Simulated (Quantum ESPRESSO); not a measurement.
InBi under changes of volume

One of the cells (29.752 Å³/atom); the others are scaled copies at fixed shape and fractional positions:

```
CELL_PARAMETERS angstrom
4.95890 0.00000 0.00000
0.00000 4.95890 0.00000
0.00000 0.00000 4.83960
ATOMIC_POSITIONS crystal
Bi 0.50000 0.00000 0.60820
Bi 0.00000 0.50000 0.39180
In 0.50000 0.50000 0.00000
In 0.00000 0.00000 0.00000
```

| Item | Value |
| --- | --- |
| Program | Quantum ESPRESSO 7.5 |
| Functional | PBE |
| Potentials or basis | SSSP 1.3 efficiency PBE |
| Cutoff | 748 eV |
| Density cutoff | 5987 eV |
| k mesh | 5 × 5 × 5 |
| Occupations | fermi-dirac, width 0.05 eV |
| Spin | no spin polarisation |

```csv
volume (Å³/atom),energy over the lowest point (meV/atom),pressure (GPa),largest force (eV/Å)
27.967,49.50,5.6,0.454
28.562,30.82,4.3,0.372
29.157,?,?,?
29.752,7.60,1.9,0.227
30.347,2.05,0.9,0.163
30.942,0.00,0.0,0.104
31.537,1.05,-0.8,0.049
```

Question: What does the run at 29.157 Å³/atom give?

Answer: Energy over the lowest point 17.03 meV/atom; pressure 3.0 GPa; largest force 0.297 eV/Å.

Worked out: A Birch-Murnaghan fit of order 3 (a polynomial in V^(-2/3)) to the other rows has its minimum at 31.03 Å³/atom with B0 = V·E''(V) = 43 GPa and B' = 4.8 at fixed shape and positions, which overstates the stiffness. It gives 17.03 meV/atom at 29.157 Å³/atom, against the run's 17.03, and -dE/dV = 3.1 GPa, against 3.0.

Energies are extrapolated to zero smearing.

Cost: 7 timed runs behind this (PBE single point; inputs of 4 atoms) needed 1.7 to 2 min of wall time each (median 1.8 min), on one thread of Arm Neoverse V1. Launch command: `OMP_NUM_THREADS=1 pw.x -in pw.in > pw.out`. The hosts were shared, so the times are rough.
